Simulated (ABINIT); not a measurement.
Here is an ABINIT 10.8.3 (patched build) calculation.

run.abi

```
# Pseudopotentials
pp_dirpath "./"
pseudos "Cu.hgh, Cl.hgh"

# Structure
acell 3*1.0
rprim
    -4.2610659596     4.2610659596    12.9633379115
     4.2610659596    -4.2610659596    12.9633379115
     4.2610659596     4.2610659596   -12.9633379115
ntypat 2
znucl 29 17
natom 3
typat 1 2 2
xcart
     0.0000000000     0.0000000000     0.0000000000
     4.2610659596     0.0000000000     0.0000000000
     0.0000000000     4.2610659596     0.0000000000

# Plane-wave basis
ecut 761.918815 eV

# k points
kptopt 1
ngkpt 6 6 6
nshiftk 1
shiftk 0.0 0.0 0.0

# Exchange and correlation
ixc 7

# Bands and occupations
nband 12
occopt 3
tsmear 0.05 eV

# SCF cycle
nstep 100
tolvrs 1.0e-10

# Output
iomode 3
prtwf 0
prtden 0
prteig 0
prtebands 0
prtvol 2
```

Potentials or basis: HGH LDA.

The run is started by

```console
$ abinit run.abi > log 2>&1
```

What does it give for the band gap on the k mesh?

None (metal or under the smearing width).

Caveat: HGH potentials are hard and often keep d shells in the core, so these values are rough; an odd number of electrons without spin polarisation forces a metal; a magnetic or distorted state may lie lower; the run has no spin polarisation; semilocal functionals often make such compounds metallic where correlation or magnetic order opens a gap, which also shifts bond lengths. With open d or f shells a metallic result of LDA can be an artefact of self-interaction; +U or a hybrid may open a gap.

Time and hardware: the LDA single point behind this (3 atoms in its input) needed 3.1 min (wall time) on one thread of Arm Neoverse V1. The host was shared, so the time is rough.
